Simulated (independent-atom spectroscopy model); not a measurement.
Simulated without chemical shifts from Dirac-Slater cross sections, dipole angular factors and TPP-2M paths; analyser transmission is flat. The TPP-2M gap parameter is set to 0, which shortens the paths if the solid is an insulator. Listed are full shells bound by more than 14 eV, with kinetic energy above 150 eV and area above 1 % of the strongest (a doublet is listed only if both partners pass the cuts on binding and kinetic energy, and then whole if its stronger partner passes 1 %); Auger lines and the 2s levels of N, O and F are left out, and shallow levels are bands in real solids. Conditions: photon energy 1486.7 eV, 54.7° between source and analyser; density 7.832 g/cm³.

Task: Which composition gives this spectrum?

```tsv
binding energy (eV)	relative intensity
23.9	14.5
24.9	10.1
43.2	2.4
46.3	1.2
75.0	1.2
83.6	23.6
88.6	1.3
137.1	6.9
280.0	14.4
284.2	9.9
461.5	12.0
483.3	6.0
484.9	100.0
493.2	68.7
586.1	4.2
714.6	53.8
756.5	25.2
884.7	15.9
1303.0	6.5
```

In this model the signal per atom, relative to the largest, is 1.00 for the peak at 484.9, 0.575 for the peak at 280.0, 0.259 for the peak at 1303.0.

A. MgSn₄Ru
B. Mg₂Sn₆Ru₃
C. Mg₂Sn₄Ru
D. Mg₂Sn₃Ru₃

Result: A. Assignments: 23.9 Sn 4d5/2, 24.9 Sn 4d3/2, 43.2 Ru 4p3/2, 46.3 Ru 4p1/2, 75.0 Ru 4s, 83.6 Sn 4p, 88.6 Mg 2s, 137.1 Sn 4s, 280.0 Ru 3d5/2, 284.2 Ru 3d3/2, 461.5 Ru 3p3/2, 483.3 Ru 3p1/2, 484.9 Sn 3d5/2, 493.2 Sn 3d3/2, 586.1 Ru 3s, 714.6 Sn 3p3/2, 756.5 Sn 3p1/2, 884.7 Sn 3s, 1303.0 Mg 1s. Intensity over signal per atom gives Sn 100.0/1.00 ≈ 100, Ru 14.4/0.575 ≈ 25, Mg 6.5/0.259 ≈ 25, in the ratio 4 : 1 : 1.
